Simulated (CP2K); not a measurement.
Input of a CP2K 2026.2 run:

mnir_scf.inp

```
&GLOBAL
  PROJECT mnir_scf
  RUN_TYPE ENERGY_FORCE
  PRINT_LEVEL LOW
&END GLOBAL
&FORCE_EVAL
  METHOD QS
  STRESS_TENSOR ANALYTICAL
  &DFT
    BASIS_SET_FILE_NAME BASIS_MOLOPT_UCL
    POTENTIAL_FILE_NAME GTH_POTENTIALS
    UKS T
    MULTIPLICITY 7
    &MGRID
      CUTOFF 500
      REL_CUTOFF 60
      NGRIDS 5
    &END MGRID
    &QS
      METHOD GPW
      EPS_DEFAULT 1.0E-10
    &END QS
    &KPOINTS
      SCHEME MONKHORST-PACK 10 10 7
      GAMMA_CENTERED T
      SYMMETRY T
      SYMMETRY_BACKEND SPGLIB
    &END KPOINTS
    &SCF
      SCF_GUESS ATOMIC
      EPS_SCF 1.0E-6
      MAX_SCF 150
      ADDED_MOS 16 22
      CHOLESKY OFF
      EPS_EIGVAL 1.0E-7
      &DIAGONALIZATION ON
        ALGORITHM STANDARD
      &END DIAGONALIZATION
      &MIXING ON
        METHOD PULAY_MIXING
        ALPHA 0.4
        BETA 1.5
        NBUFFER 6
      &END MIXING
      &SMEAR ON
        METHOD FERMI_DIRAC
        ELECTRONIC_TEMPERATURE [K] 580.226
      &END SMEAR
    &END SCF
    &XC
      &XC_FUNCTIONAL PBE
      &END XC_FUNCTIONAL
    &END XC
    &PRINT
      &KPOINTS ON
      &END KPOINTS
      &MULLIKEN ON
      &END MULLIKEN
      &MO ON
        ENERGIES T
        OCCUPATION_NUMBERS T
        &EACH
          QS_SCF 0
        &END EACH
        ADD_LAST NUMERIC
      &END MO
      &LOWDIN ON
      &END LOWDIN
      &HIRSHFELD ON
        SHAPE_FUNCTION DENSITY
      &END HIRSHFELD
    &END PRINT
  &END DFT
  &SUBSYS
    &CELL
      ABC 2.7258966415 2.7258966415 3.6430000000
      ALPHA_BETA_GAMMA 90.0000000000 90.0000000000 90.0000000000
      PERIODIC XYZ
    &END CELL
    &COORD
      Ir  0.0000000000 0.0000000000 0.0000000000
      Mn  1.3629483207 1.3629483207 1.8215000000
    &END COORD
    &KIND Ir
      BASIS_SET TZVP-MOLOPT-SR-GTH-q17
      POTENTIAL GTH-PBE-q17
      MAGNETIZATION 0.6
    &END KIND
    &KIND Mn
      BASIS_SET TZVP-MOLOPT-SR-GTH-q15
      POTENTIAL GTH-PBE-q15
      MAGNETIZATION 4.0
    &END KIND
    &PRINT
      &ATOMIC_COORDINATES ON
      &END ATOMIC_COORDINATES
      &CELL ON
      &END CELL
    &END PRINT
  &END SUBSYS
  &PRINT
    &FORCES ON
    &END FORCES
    &STRESS_TENSOR ON
    &END STRESS_TENSOR
  &END PRINT
&END FORCE_EVAL
```

Potentials or basis: GTH_POTENTIALS Ir GTH-PBE-q17, Mn GTH-PBE-q15; TZVP-MOLOPT-SR-GTH basis.

Run with:

```console
$ OMP_NUM_THREADS=1 cp2k.psmp -i mnir_scf.inp -o mnir_scf.out
```

Task: Estimate the Mulliken charges.

Result: Ir -0.30; Mn +0.30 e.

Task: Predict the pressure.

Result: 2.8 GPa.

Stress tensor (GPa, compression positive):
```
 5.41  0.00  0.00
 0.00  5.41  0.00
 0.00  0.00 -2.34
```

Caveat: the basis of atomic orbitals isn't converged, which shifts pressures, moduli and gaps. The run has no spin-orbit coupling, so splittings on Ir are missing.

A run of the PBE single point behind this (2 atoms in its input) took 3.2 min of wall time on one thread of Intel Xeon Platinum 8488C (Sapphire Rapids). The host was shared, so the time is rough.
